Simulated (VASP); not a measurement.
# Fe (P6_3/mmc) in VASP: settings compared, part 2 of 3

VASP 6.6.1. Earlier steps stand in the parts before.

### 3 Band structure, LDA+U, collinear spin, antiferromagnetic start

POSCAR

```
Fe
2.4342
    0.999982575507      0.000000000000      0.000000000000
   -0.499991287774      0.866010313738      0.000000000000
    0.000000000000      0.000000000000      1.578315039849
Fe
2
Direct
    0.6666666667      0.3333333333      0.7500000000
    0.3333333333      0.6666666667      0.2500000000
```

INCAR.step1

```
PREC = Accurate ; ENCUT = 500
EDIFF = 1E-6 ; ISMEAR = 1
SIGMA = 0.1 ; LREAL = False
LASPH = True ; NELM = 120
ALGO = Normal ; ISIF = 2
LWAVE = False ; LCHARG = True
ISPIN = 2 ; MAGMOM = 3 -3
LORBIT = 11 ; NUPDOWN = 0
LMAXMIX = 4 ; LDAU = True
LDAUTYPE = 2 ; LDAUL = 2
LDAUU = 8 ; LDAUJ = 1
LDAUPRINT = 1
```

KPOINTS.step1

```
Automatic mesh
0
Gamma
  12 12 7
```

INCAR.step2

```
PREC = Accurate ; ENCUT = 500
EDIFF = 1E-6 ; ISMEAR = 0
SIGMA = 0.05 ; LREAL = False
LASPH = True ; NELM = 120
ALGO = Normal ; ISIF = 2
LWAVE = False ; LCHARG = False
ISPIN = 2 ; MAGMOM = 3 -3
LORBIT = 11 ; NUPDOWN = 0
LMAXMIX = 4 ; LDAU = True
LDAUTYPE = 2 ; LDAUL = 2
LDAUU = 8 ; LDAUJ = 1
LDAUPRINT = 1 ; ICHARG = 11
```

KPOINTS.step2

```
path GMKGALHA,LM,KH
20
line-mode
reciprocal
 0.0000000000  0.0000000000  0.0000000000  G
 0.5000000000  0.0000000000  0.0000000000  M

 0.5000000000  0.0000000000  0.0000000000  M
 0.3333333333  0.3333333333  0.0000000000  K

 0.3333333333  0.3333333333  0.0000000000  K
 0.0000000000  0.0000000000  0.0000000000  G

 0.0000000000  0.0000000000  0.0000000000  G
 0.0000000000  0.0000000000  0.5000000000  A

 0.0000000000  0.0000000000  0.5000000000  A
 0.5000000000  0.0000000000  0.5000000000  L

 0.5000000000  0.0000000000  0.5000000000  L
 0.3333333333  0.3333333333  0.5000000000  H

 0.3333333333  0.3333333333  0.5000000000  H
 0.0000000000  0.0000000000  0.5000000000  A

 0.5000000000  0.0000000000  0.5000000000  L
 0.5000000000  0.0000000000  0.0000000000  M

 0.3333333333  0.3333333333  0.0000000000  K
 0.3333333333  0.3333333333  0.5000000000  H
```

Potentials or basis: VASP PAW LDA potentials, release 54 (Fe).

Launch:

```sh
$ cat potpaw_LDA.54/Fe/POTCAR > POTCAR
$ cp INCAR.step1 INCAR
$ cp KPOINTS.step1 KPOINTS
$ mpirun -np 1 vasp_std > vasp.out
$ cp INCAR.step2 INCAR
$ cp KPOINTS.step2 KPOINTS
$ mpirun -np 1 vasp_std > vasp.out
```

OUTCAR:

```text
PREC = Accurate
   ENCUT = 500
   EDIFF = 1E-6
   ISMEAR = 0
   LREAL = False
   LASPH = True
   NELM = 120
   ISIF = 2
   ISPIN = 2
   LORBIT = 11
   NUPDOWN = 0
   ICHARG = 11

 ion  position               nearest neighbor table
   1  0.667  0.333  0.750-   2 2.38   2 2.38   2 2.38   2 2.38   2 2.38   2 2.38
   2  0.333  0.667  0.250-   1 2.38   1 2.38   1 2.38   1 2.38   1 2.38   1 2.38

  LATTYP: Found a hexagonal cell.
 ALAT       =     2.4341575853
 C/A-ratio  =     1.5783425417

  Lattice vectors:

 A1 = (   2.4341575853,   0.0000000000,   0.0000000000)
 A2 = (  -1.2170787927,   2.1080423057,   0.0000000000)
 A3 = (   0.0000000000,   0.0000000000,   3.8419344700)

Analysis of symmetry for initial positions (statically):
=====================================================================
 Subroutine PRICEL returns:
 Original cell was already a primitive cell.

 Routine SETGRP: Setting up the symmetry group for a
 hexagonal supercell.

 Subroutine GETGRP returns: Found 24 space group operations
 (whereof 12 operations were pure point group operations)
 out of a pool of 24 trial point group operations.

The static configuration has the point symmetry D_3d.
 The point group associated with its full space group is D_6h.

Analysis of symmetry for dynamics (positions and initial velocities):
=====================================================================
 Subroutine PRICEL returns:
 Original cell was already a primitive cell.

 Routine SETGRP: Setting up the symmetry group for a
 hexagonal supercell.

 Subroutine GETGRP returns: Found 24 space group operations
 (whereof 12 operations were pure point group operations)
 out of a pool of 24 trial point group operations.

The dynamic configuration has the point symmetry D_3d.
 The point group associated with its full space group is D_6h.

Analysis of structural, dynamic, and magnetic symmetry:
=====================================================================
 Subroutine PRICEL returns:
 Original cell was already a primitive cell.

 Routine SETGRP: Setting up the symmetry group for a
 hexagonal supercell.

 Subroutine GETGRP returns: Found 24 space group operations
 (whereof 12 operations were pure point group operations)
 out of a pool of 24 trial point group operations.

The overall configuration has the point symmetry D_3d.
 The point group associated with its full space group is D_6h.

 Subroutine INISYM returns: Found 24 space group operations
 (whereof 12 operations are pure point group operations),
 and found     1 'primitive' translations

----------------------------------------------------------------------------------------

[... 177 lines left out ...]
  0.0000 -0.0000  0.0000  0.9545  0.0000
 -0.0000 -0.0000  0.0000  0.0000  0.9588

 occupancies and eigenvectors

  o =  0.0944  v =  0.0000  0.0000 -1.0000 -0.0000  0.0000  0.0000  0.0000  0.0000  0.0000  0.0000      0.0000  0.0000  0.0000  0.0000  0.0000  0.0000  0.0000  0.0000  0.0000  0.0000
  o =  0.2631  v = -0.0000  0.5792 -0.0000  0.8152 -0.0000  0.0000  0.0000  0.0000  0.0000  0.0000      0.0000  0.0000  0.0000  0.0000  0.0000  0.0000  0.0000  0.0000  0.0000  0.0000
  o =  0.2631  v =  0.0000 -0.8152  0.0000  0.5792  0.0000  0.0000  0.0000  0.0000  0.0000  0.0000      0.0000  0.0000  0.0000  0.0000  0.0000  0.0000  0.0000  0.0000  0.0000  0.0000
  o =  0.5404  v =  0.9996  0.0000  0.0000  0.0000  0.0279  0.0000  0.0000  0.0000  0.0000  0.0000      0.0000  0.0000  0.0000  0.0000  0.0000  0.0000  0.0000  0.0000  0.0000  0.0000
  o =  0.5404  v =  0.0279 -0.0000 -0.0000  0.0000 -0.9996  0.0000  0.0000  0.0000  0.0000  0.0000      0.0000  0.0000  0.0000  0.0000  0.0000  0.0000  0.0000  0.0000  0.0000  0.0000
  o =  0.9545  v =  0.0000  0.0000  0.0000  0.0000  0.0000  0.0000 -0.5791 -0.0000 -0.8152 -0.0000      0.0000  0.0000  0.0000  0.0000  0.0000  0.0000  0.0000  0.0000  0.0000  0.0000
  o =  0.9545  v =  0.0000  0.0000  0.0000  0.0000  0.0000  0.0000  0.8152  0.0000 -0.5791  0.0000      0.0000  0.0000  0.0000  0.0000  0.0000  0.0000  0.0000  0.0000  0.0000  0.0000
  o =  0.9588  v =  0.0000  0.0000  0.0000  0.0000  0.0000 -0.0322  0.0000  0.0000  0.0000 -0.9995      0.0000  0.0000  0.0000  0.0000  0.0000  0.0000  0.0000  0.0000  0.0000  0.0000
  o =  0.9588  v =  0.0000  0.0000  0.0000  0.0000  0.0000  0.9995  0.0000 -0.0000  0.0000 -0.0322      0.0000  0.0000  0.0000  0.0000  0.0000  0.0000  0.0000  0.0000  0.0000  0.0000
  o =  0.9642  v =  0.0000  0.0000  0.0000  0.0000  0.0000 -0.0000  0.0000 -1.0000 -0.0000 -0.0000      0.0000  0.0000  0.0000  0.0000  0.0000  0.0000  0.0000  0.0000  0.0000  0.0000

 number of electron      16.0000003 magnetization       0.0000000

 Free energy of the ion-electron system (eV)
  ---------------------------------------------------
  ext. energy  EPLUGINS =         0.00000000
  ---------------------------------------------------
  free energy    TOTEN  =        93.16380695 eV

  energy without entropy =       93.16537764  energy(sigma->0) =       93.16459229

 number of electron      16.0000003 magnetization       0.0000000

 Free energy of the ion-electron system (eV)
  ---------------------------------------------------
  ext. energy  EPLUGINS =         0.00000000
  ---------------------------------------------------
  free energy    TOTEN  =        -6.36574018 eV

  energy without entropy =       -6.36254289  energy(sigma->0) =       -6.36414153

 E-fermi :   7.7163     XC(G=0): -14.1670

 val. band max:        7.7162056589   @ k =   0.1053   0.1053   0.0000
 cond. band min:       7.7185686289   @ k =   0.4298   0.1404   0.0000
 fundamental gap:      0.0023629701
 Fermi energy:         7.7162847703

 spin component 1

 k-point     1 :       0.0000    0.0000    0.0000
  band No.  band energies     occupation
      1      -1.8587      1.00000
      2      -0.5804      1.00000
      3       2.1424      1.00000
      4       2.1424      1.00000
      5       2.7131      1.00000
      6       2.7131      1.00000
      7       7.3289      1.00000
      8       7.3440      1.00000
      9       7.3440      1.00000
     10       7.6616      0.93887
     11      10.4858      0.00000
     12      10.4858      0.00000
[... 697 lines left out ...]
      1      -0.1876      1.00000
      2       0.1318      1.00000
      3       1.0608      1.00000
      4       2.0722      1.00000
      5       4.1271      1.00000
      6       4.8319      1.00000
      7       7.0079      1.00000
      8       7.4514      1.00000
      9       9.2850      0.00000
     10      10.1453      0.00000
     11      10.3669      0.00000
     12      13.8236      0.00000

 [... further k-points ...]

------------------------ aborting loop because EDIFF is reached ----------------------------------------

  FORCE on cell =-STRESS in cart. coord.  units (eV):
  Direction    XX          YY          ZZ          XY          YZ          ZX
  --------------------------------------------------------------------------------------
  -------------------------------------------------------------------------------------
  Total        7.6174929      7.6174929     17.7488567     -0.0000000      0.0000000      0.0000000
  in kB      619.0770072    619.0770072   1442.4574080     -0.0000000      0.0000000      0.0000000
  external PRESSURE =     893.5371408 kB  Pullay stress =       0.0000000 kB

 VOLUME and BASIS-vectors are now :
 -----------------------------------------------------------------------------
  energy-cutoff  :      500.00
  volume of cell :       19.71
      direct lattice vectors                 reciprocal lattice vectors
     2.434157585  0.000000000  0.000000000     0.410819746  0.237186891  0.000000000
    -1.217078793  2.108042306  0.000000000     0.000000000  0.474373781  0.000000000
     0.000000000  0.000000000  3.841934470     0.000000000  0.000000000  0.260285543

 POSITION                                       TOTAL-FORCE (eV/Angst)
 -----------------------------------------------------------------------------------
      1.21708      0.70268      2.88145        -0.000000      0.000000      0.000000
     -0.00000      1.40536      0.96048         0.000000     -0.000000      0.000000
 -----------------------------------------------------------------------------------
    total drift:                               -0.000000      0.000000     -0.000000

  FREE ENERGIE OF THE ION-ELECTRON SYSTEM (eV)
  ---------------------------------------------------
  free  energy   TOTEN  =        -6.3657401799 eV

  energy  without entropy=       -6.3625428852  energy(sigma->0) =       -6.36414153

 total charge

# of ion       s       p       d       tot
------------------------------------------
    1        0.554   0.628   6.566   7.748
    2        0.554   0.628   6.566   7.748
--------------------------------------------------
tot          1.107   1.256  13.133  15.496

 magnetization (x)

# of ion       s       p       d       tot
------------------------------------------
    1        0.003   0.022   2.931   2.956
    2       -0.003  -0.022  -2.931  -2.956
--------------------------------------------------
tot          0.000   0.000   0.000   0.000
```

Run time: 67 s. Hardware: 1 thread of Intel Xeon Platinum 8259CL at 2.50GHz (Skylake/Cascade Lake), shared host; peak memory 0.17 GiB.

What came out:

```yaml
Net_moment: 0.00 μB per cell
```

Caveat: the log is that of the step along the path at fixed density, whose energy, stress, charges and moments have no meaning; the total moment is fixed, so each spin has its own Fermi level; the U is typed as a test and isn't derived for this compound.

### 4 Hyperfine couplings, PBE+D4+U, collinear spin, ferrimagnetic start

INCAR

```
SYSTEM = Fe
ALGO = Normal
EDIFF = 1E-7
ENCUT = 520
GGA = PE
ISIF = 2
ISMEAR = 1
ISPIN = 2
IVDW = 13
LASPH = .TRUE.
LCHARG = .FALSE.
LDAU = .TRUE.
LDAUJ = 1
LDAUL = 2
LDAUPRINT = 1
LDAUTYPE = 2
LDAUU = 6
LHYPERFINE = .TRUE.
LMAXMIX = 4
LORBIT = 11
LREAL = .FALSE.
LWAVE = .FALSE.
MAGMOM = 3 -1.5
NELM = 100
PREC = Accurate
SIGMA = 0.2
```

KPOINTS

```
k-points
0
G
  12 12 7
  0 0 0
```

POSCAR is that of step 3.

Potentials or basis: VASP PAW PBE potentials, release 64 (Fe).

Launch:

```sh
$ cat potpaw_PBE.64/Fe/POTCAR > POTCAR
$ mpirun -np 1 vasp_std > vasp.out
```

OUTCAR:

```text
SYSTEM = Fe
   EDIFF = 1E-7
   ENCUT = 520
   GGA = PE
   ISIF = 2
   ISMEAR = 1
   ISPIN = 2
   IVDW = 13
   LASPH = .TRUE.
   LORBIT = 11
   LREAL = .FALSE.
   NELM = 100
   PREC = Accurate

 ion  position               nearest neighbor table
   1  0.667  0.333  0.750-   2 2.38   2 2.38   2 2.38   2 2.38   2 2.38   2 2.38
   2  0.333  0.667  0.250-   1 2.38   1 2.38   1 2.38   1 2.38   1 2.38   1 2.38

  LATTYP: Found a hexagonal cell.
 ALAT       =     2.4341575853
 C/A-ratio  =     1.5783425417

  Lattice vectors:

 A1 = (   2.4341575853,   0.0000000000,   0.0000000000)
 A2 = (  -1.2170787927,   2.1080423057,   0.0000000000)
 A3 = (   0.0000000000,   0.0000000000,   3.8419344700)

Analysis of symmetry for initial positions (statically):
=====================================================================
 Subroutine PRICEL returns:
 Original cell was already a primitive cell.

 Routine SETGRP: Setting up the symmetry group for a
 hexagonal supercell.

 Subroutine GETGRP returns: Found 24 space group operations
 (whereof 12 operations were pure point group operations)
 out of a pool of 24 trial point group operations.

The static configuration has the point symmetry D_3d.
 The point group associated with its full space group is D_6h.

Analysis of symmetry for dynamics (positions and initial velocities):
=====================================================================
 Subroutine PRICEL returns:
 Original cell was already a primitive cell.
[... 1038 lines left out ...]

  DFT-D4 for vdW energy calculation

  Edisp (eV):   -0.80683

  FORCE on cell =-STRESS in cart. coord.  units (eV):
  Direction    XX          YY          ZZ          XY          YZ          ZX
  --------------------------------------------------------------------------------------
  -------------------------------------------------------------------------------------
  Total       6.02066     6.02066    10.94477    -0.00000     0.00000     0.00000
  in kB     489.30196   489.30196   889.48623    -0.00000     0.00000     0.00000
  external pressure =      622.70 kB  Pullay stress =        0.00 kB

 VOLUME and BASIS-vectors are now :
 -----------------------------------------------------------------------------
  energy-cutoff  :      520.00
  volume of cell :       19.71
      direct lattice vectors                 reciprocal lattice vectors
     2.434157585  0.000000000  0.000000000     0.410819746  0.237186891  0.000000000
    -1.217078793  2.108042306  0.000000000     0.000000000  0.474373781  0.000000000
     0.000000000  0.000000000  3.841934470     0.000000000  0.000000000  0.260285543

 POSITION                                       TOTAL-FORCE (eV/Angst)
 -----------------------------------------------------------------------------------
      1.21708      0.70268      2.88145        -0.000000      0.000000      0.000000
     -0.00000      1.40536      0.96048         0.000000     -0.000000     -0.000000
 -----------------------------------------------------------------------------------
    total drift:                                0.000000     -0.000000     -0.000000

  FREE ENERGIE OF THE ION-ELECTRON SYSTEM (eV)
  ---------------------------------------------------
  free  energy   TOTEN  =        -7.9575184004 eV

  energy  without entropy=       -7.9587513251  energy(sigma->0) =       -7.95792938

 Fermi contact (isotropic) hyperfine coupling parameter (MHz)
 -------------------------------------------------------------
  ion      A_pw      A_1PS     A_1AE     A_1c      A_tot
 -------------------------------------------------------------
   1      68.571    68.555    42.110   -69.574    42.126
   2     -68.571   -68.555   -42.108    69.574   -42.124
 -------------------------------------------------------------

 Dipolar hyperfine coupling parameters (MHz)
 ---------------------------------------------------------------------
  ion      A_xx      A_yy      A_zz      A_xy      A_xz      A_yz
 ---------------------------------------------------------------------
   1      -9.609    -9.609    19.218     0.000     0.000     0.000
   2       9.610     9.610   -19.219    -0.000    -0.000    -0.000
 ---------------------------------------------------------------------

 Total hyperfine coupling parameters after diagonalization (MHz)
 (convention: |A_zz| > |A_xx| > |A_yy|)
 ----------------------------------------------------------------------
  ion      A_xx      A_yy      A_zz     asymmetry (A_yy - A_xx)/ A_zz
 ----------------------------------------------------------------------
   1      32.518    32.517    61.344      -0.000
   2     -32.515   -32.515   -61.344      -0.000
 ---------------------------------------------------------------------

 total charge

# of ion       s       p       d       tot
------------------------------------------
    1        0.582   0.701   6.388   7.671
    2        0.582   0.701   6.388   7.671
--------------------------------------------------
tot          1.165   1.401  12.777  15.343

 magnetization (x)

# of ion       s       p       d       tot
------------------------------------------
    1        0.011   0.017   2.907   2.935
    2       -0.011  -0.017  -2.907  -2.935
--------------------------------------------------
tot          0.000  -0.000  -0.000  -0.000
```

OSZICAR:

```text
N       E                     dE             d eps       ncg     rms          rms(c)
DAV:   1     0.931135272931E+02    0.93114E+02   -0.72225E+03  3984   0.161E+03
DAV:   2    -0.569214287296E+01   -0.98806E+02   -0.91175E+02  3962   0.278E+02
DAV:   3    -0.848531608825E+01   -0.27932E+01   -0.26602E+01  4252   0.703E+01
[... 16 lines left out ...]
DAV:  20    -0.715068298615E+01   -0.91381E-04   -0.12343E-04  5635   0.254E-01    0.132E-02
DAV:  21    -0.715067927072E+01    0.37154E-05   -0.46443E-05  6064   0.135E-01    0.103E-02
DAV:  22    -0.715068628332E+01   -0.70126E-05   -0.27945E-05  5930   0.121E-01    0.415E-03
DAV:  23    -0.715068766828E+01   -0.13850E-05   -0.17685E-06  5616   0.215E-02    0.280E-03
DAV:  24    -0.715068847381E+01   -0.80554E-06   -0.10779E-06  5612   0.204E-02    0.981E-04
DAV:  25    -0.715068849745E+01   -0.23636E-07   -0.11784E-07  3378   0.752E-03
   1 F= -.79575184E+01 E0= -.79579294E+01  d E =0.123292E-02  mag=     0.0000
```

It took 3.5 min on 1 thread of Intel Xeon Platinum 8259CL at 2.50GHz (Skylake/Cascade Lake), shared host; peak memory 0.15 GiB.

What came out:

* Free energy: -7.9575 eV
* Pressure: 62.3 GPa
* Band gap on the k mesh: none (metal or under the smearing width)
* Net moment: 0.00 μB per cell
* Site moments: Fe +2.94, -2.94 μB
* Valence electrons inside the program's atomic spheres: Fe 7.67
* Dispersion energy per atom: -0.403 eV

Eigenvalues of the final occupation matrices:
| site | spin | trace | eigenvalues |
| --- | --- | --- | --- |
| site 1 d | 1 | 4.67 | 0.93 0.93 0.94 0.94 0.94 |
| site 1 d | 2 | 1.76 | 0.17 0.29 0.29 0.51 0.51 |
| site 2 d | 1 | 1.76 | 0.17 0.29 0.29 0.51 0.51 |
| site 2 d | 2 | 4.67 | 0.93 0.93 0.94 0.94 0.94 |

Hyperfine coupling, principal values (MHz):
```tsv
atom	values
1 Fe	32.5, 32.5, 61.3
2 Fe	-32.5, -32.5, -61.3
```

Caveat: the pressure on the cell as given is tens of GPa; pairwise dispersion overbinds metals, which lowers pressure and volume; the U is typed as a test and isn't derived for this compound.

(Part 2 of 3 ends here.)
